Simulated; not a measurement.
# Mo2C (P-3m1): a series of runs, part 2 of 2

Earlier steps stand in the parts before.

## 4. Elastic constants, PBEsol

input.yaml

```yaml
crystal:
  lattice:
    - [3.0560497016, 0.0, 0.0]
    - [-1.5280248508, 2.6466166768, 0.0]
    - [0.0, 0.0, 4.63895685]
  atoms:
    - { symbol: Mo, position: [0.6666666667, 0.3333333333, 0.75023157] }
    - { symbol: Mo, position: [0.3333333333, 0.6666666667, 0.24976843] }
    - { symbol: C, position: [0.0, 0.0, 0.5] }
kpoints:
  mp_grid: { grid: [8, 8, 4] }
scf:
  occupations: { method: fermi_dirac, width: 0.05 }
hamiltonian:
  xc: pbesol
  pseudopotentials: { kind: all_electron, lapw: { basis_error: 0.002 } }
output:
  forces: true
  stress: true
elastic:
  mode: clamped_ion
  stencil: two_point
```

Potentials or basis: all-electron LAPW, scalar-relativistic.

The run is started by

```console
dft run input.yaml --threads 2 --pin off --max-ram 8192MiB --backend cpu --events-out ev --progress --plain --runs-dir out
```

Log:

```text
Warning: RAYON_NUM_THREADS=2 ignored (pool sized by the plan → 2); use --threads N
LAPW: plane waves up to 9.182 Å⁻¹, error target 2.0e-3 eV per atom; small_component_spin mean_spin; C in spheres of 0.882 Å, 6 of its electrons in bands, Dirac shells []; Mo in spheres of 1.167 Å, 32 of its electrons in bands, Dirac shells [] (how accurate: hamiltonian.pseudopotentials.lapw.basis_error, Limitations)
Engine: dft, aarch64-unknown-linux-gnu
Pseudopotentials: kind: all_electron
Pseudopotential: Mo, LAPW, valence charge 32, lapw/all_electron/scalar/gaussian/Mo, Koelling and Harmon's equation, gaussian nucleus
Pseudopotential: C, LAPW, valence charge 6, lapw/all_electron/scalar/gaussian/C, Koelling and Harmon's equation, gaussian nucleus
Functional definition: PBEsol
  exchange = pbesol_x
  correlation = pbesol_c
Crystal: 3 atoms, lattice volume = 37.521 Å³
Basis set: ecut = 321.22472974625015 eV, 499 PW (Γ), exchange–correlation at level 2
Bands: 42, of which v1, the nominal top of the filled ones, is band 35 counted from 1 (34 counted from 0)
Symmetry: 12 space group operations
Space group: P-3m1 (ITA 164), of the structure as read, at distance tolerance 3.3e-5 Å
k-points: 35 of 256
Non-local potential: Mo, projectors of the file, none
Non-local potential: C, projectors of the file, none
Initial density: superposition of atomic densities (chi_scale 0.1, normalization cell, long waves kept (reshape's long-wave potential 0.02 eV rms))
Initial wavefunctions: plane waves of lowest kinetic energy (no species holds an atomic orbital)
Functional: x = pbesol(κ = 0.804, μ = 0.12345679012345678), c = pbesol(β = 0.046)
iter 1 solved again at ethr=1.66e-2 eV; its pass at ethr=1.00e-1 eV (dr2=1.16e1 eV) is discarded
SCF iter   1: F=—  HF=-221275.775404 eV  |F-HF|=—  |Δ(HF+E_count)|=         —  Δρ=1.49e-1  dr2=1.16e1  ethr=1.66e-2  ⟨swp⟩=2.0  Hψ=9442  notcnv=0
preconditioner: auto → Kerker (q_TF=auto, 3.027 Å⁻¹)  [metal: Δε(μ)=0.063 eV  Ē_g=9.110 eV  σ=0.050 eV  W_gap=0.29  n_scr=22 (ndim 8)  ℏωp=24.2 eV  f_vac=0.000  D(μ)=1.40/eV (n_scr^D=8)]
iter 2 solved again at ethr=8.13e-4 eV; its pass at ethr=1.66e-2 eV (dr2=5.69e-1 eV) is discarded
[... 138 lines left out ...]
  k-point 2: bands = ["-451.2734", "-451.2734", "-354.2408", "-354.2408", "-354.2406", "-354.2406", "-354.2406", "-354.2406", "-243.4798", "-196.4087", "-196.4087", "-196.4087", "-196.4087", "-196.4077", "-196.4077", "-196.4001", "-196.4001", "-196.4001", "-196.4001", "-39.6890", "-39.6769", "-13.9160", "-13.7931", "-13.5604", "-13.5604", "-13.5576", "-13.5576", "9.1095", "14.1804", "16.4074", "16.4074", "19.0702", "19.6281", "19.6281", "19.6993", "22.4478", "22.4478", "23.0399", "23.0399", "25.3836", "26.5750", "26.5750"]
  k-point 34: bands = ["-451.2734", "-451.2734", "-354.2408", "-354.2408", "-354.2406", "-354.2406", "-354.2406", "-354.2406", "-243.4798", "-196.4087", "-196.4087", "-196.4087", "-196.4087", "-196.4077", "-196.4077", "-196.4001", "-196.4001", "-196.4001", "-196.4001", "-39.6135", "-39.6117", "-14.1909", "-14.1794", "-13.9474", "-13.8913", "-13.5094", "-13.5050", "9.9087", "15.1562", "15.6139", "16.6144", "19.2689", "19.4143", "19.6253", "20.9069", "22.2323", "22.6608", "24.4568", "25.0048", "26.4421", "27.3024", "29.1156"]
--- Elastic constants: 3 strain directions × 2 members + reference (group order 12) ---
  dense FFT box of the reference and of every strained cell: 18×18×30
  strains applied: 11, 33, 23; error gains: componentwise 1.00 (the most a stress slope's error grows in a printed constant), spectral 1.41 (1 for all six strains in a standard setting)
  C = ∂σ_k/∂η_j (tension-positive GPa; Voigt order 11 22 33 23 13 12):
       522.402    163.620    198.364     39.555      0.000      0.000
       163.620    522.402    198.364    -39.555      0.000      0.000
       196.747    196.747    493.282     -0.000      0.000      0.000
        39.570    -39.570     -0.000    193.481      0.000      0.000
         0.000     -0.000      0.000      0.000    193.481     39.570
         0.000     -0.000      0.000      0.000     39.555    179.391
  reference stress σ⁰ (GPa):      5.325      5.325      6.916      0.000     -0.000      0.000
  no Pulay correction (none for the plane-wave cutoff is built on LAPW): the batch's stresses and constants are at fixed plane waves
  C* (energy form; C + prestress term) asymmetry max|C*_kj − C*_jk| = 2.603e-2 GPa — a small one proves nothing (zero by symmetry where the batch's group is 432, −43m or m−3m); a large one is finite-difference/SCF noise where every solve meets its electron count
  moduli (Voigt/Reuss/Hill, GPa): K = 295.06/295.05/295.06   G = 178.56/170.65/174.60   E = 437.51   ν = 0.253
  mechanically stable: yes (min eigenvalue of sym C = 146.25 GPa)
  where every solve meets its electron count the energy-path curvature estimates C_jj along a normal strain and C_jj − ¼(σ⁰_aa + σ⁰_bb) along a shear (ab), closely only under elastic.basis: deformed
  strain η (Voigt 11):  stress-route row diagonal C_11 = 522.40 GPa, energy-path curvature d²(F+E_count)/dδ²/Ω₀ = 522.40 GPa
         δ    σ_11 (GPa)             F (eV)   n_scf  n_hpsi   n_pw
    -2.000e-3       4.2721     -221271.6183987      10  123731    506
     2.000e-3       6.3617     -221271.6134134      10  122872    506
  strain η (Voigt 33):  stress-route row diagonal C_33 = 493.28 GPa, energy-path curvature d²(F+E_count)/dδ²/Ω₀ = 493.32 GPa
         δ    σ_33 (GPa)             F (eV)   n_scf  n_hpsi   n_pw
    -2.000e-3       5.9219     -221271.6191576      10   55567    506
     2.000e-3       7.8951     -221271.6126818      10   55270    506
  strain η (Voigt 23):  stress-route row diagonal C_44 = 193.48 GPa, energy-path curvature d²(F+E_count)/dδ²/Ω₀ = 190.42 GPa
         δ    σ_23 (GPa)             F (eV)   n_scf  n_hpsi   n_pw
    -2.000e-3      -0.3867     -221271.6160616      10  123432    506
     2.000e-3       0.3872     -221271.6160615       9  113602    506
```

elastic.tsv:

```text
# convention: tension-positive GPa; Voigt order 11 22 33 23 13 12; engineering shear strains; stresses and constants hold the Pulay correction, whose part of sigma0, of c and of each member's stress the lines and columns named pulay_correction_..._gpa give (of c_energy it is that of c and, on the columns of strains 1 to 3, that of sigma0; of a layer's constants it is that of c in the plane, times a tenth of its plane spacing in ang); where a line pulay_correction_withheld stands none holds it
[... 14 lines left out ...]
5	2.9605947323e-16	-8.8817841970e-16	0.0000000000e0	0.0000000000e0	1.9348121320e2	3.9569649822e1	2.0341502591e-16	-9.8082286702e-16	-9.2644447322e-17	0.0000000000e0	1.9348121320e2	3.9569649822e1	nan	nan	nan	nan	nan	nan
6	1.1842378929e-15	-3.5527136788e-15	0.0000000000e0	0.0000000000e0	3.9555414385e1	1.7939110365e2	1.5548156822e-15	-3.1821358895e-15	3.7057778929e-16	0.0000000000e0	3.9555414385e1	1.7939110365e2	nan	nan	nan	nan	nan	nan
```

Run time: 1.7 min. Hardware: 2 threads of Arm Neoverse V2, shared host; peak memory 0.51 GiB.

Results:

| Property | Result |
| --- | --- |
| Free energy | -221271.6162 eV |
| Pressure | -5.9 GPa |
| Largest force | 0.253 eV/Å |
| Band gap on the k mesh | none (metal or under the smearing width) |
| Voigt bulk modulus | 295 GPa |

Forces on the atoms (eV/Å):
```
Mo   0.000  0.000 -0.253
Mo   0.000  0.000  0.253
C    0.000  0.000  0.000
```

Stress tensor (GPa, compression positive):
```
-5.32  0.00  0.00
 0.00 -5.32  0.00
 0.00  0.00 -6.92
```

Levels at points of the mesh, in eV from the Fermi level:
| k point | band 32 | band 33 | band 34 | band 35 | band 36 | band 37 | band 38 | band 39 |
| --- | --- | --- | --- | --- | --- | --- | --- | --- |
| (0.00, 0.00, 0.00) | -2.49 | -1.30 | -1.27 | -1.27 | -1.07 | -1.07 | 0.54 | 0.54 |
| (0.00, 0.00, -0.50) | -2.66 | -2.10 | -2.10 | -2.03 | 0.72 | 0.72 | 1.31 | 1.31 |
| (0.00, -0.50, 0.00) | -4.84 | -2.68 | -1.26 | 1.14 | 1.97 | 2.49 | 2.56 | 2.83 |
| (0.00, -0.50, -0.50) | -3.66 | -1.84 | -1.47 | -0.41 | 0.67 | 1.51 | 2.03 | 2.60 |

Elastic tensor in Voigt notation (GPa, ions clamped, in the Cartesian axes of the cell as first typed):
```
522 164 198  40   0   0
164 522 198 -40   0   0
197 197 493   0   0   0
 40 -40   0 193   0   0
  0   0   0   0 193  40
  0   0   0   0  40 179
```

Caveat: the k mesh is thin for a metal, which can move the energy by tens of meV per atom; a metal's response needs a denser mesh; the cell is more than 3 GPa from zero pressure, which shifts response properties; elastic constants of metals need much finer meshes, so these are rough.

## 5. Overview

```tsv
task	potentials or basis	k mesh	cutoff (eV)	basis error allowed	gap on the mesh (eV)	pressure (GPa)	largest force (eV/Å)
density of states	all-electron PAW datasets made for the crystal	10 × 10 × 6	360	-	none	-5.8	0.12
phonons	all-electron LAPW, scalar-relativistic	10 × 10 × 6	321	0.002 eV/atom	none	-	0.12
elastic constants	all-electron LAPW, scalar-relativistic	8 × 8 × 4	321	0.002 eV/atom	none	-5.9	0.25
```

Alike in all rows: level PBEsol; no spin polarisation; cell as given; smearing fermi-dirac 0.05 eV.

Caveats: a metal's response needs a denser mesh (some runs); the program warned that the printed levels may be off, so bands, gaps and densities of states are rough (some runs); the program listed the state as in doubt (some runs); the k mesh is thin for a metal, which can move the energy by tens of meV per atom (some runs); the cell is more than 3 GPa from zero pressure, which shifts response properties (some runs); elastic constants of metals need much finer meshes, so these are rough (some runs).

Compare energies only between runs with the same functional and basis.
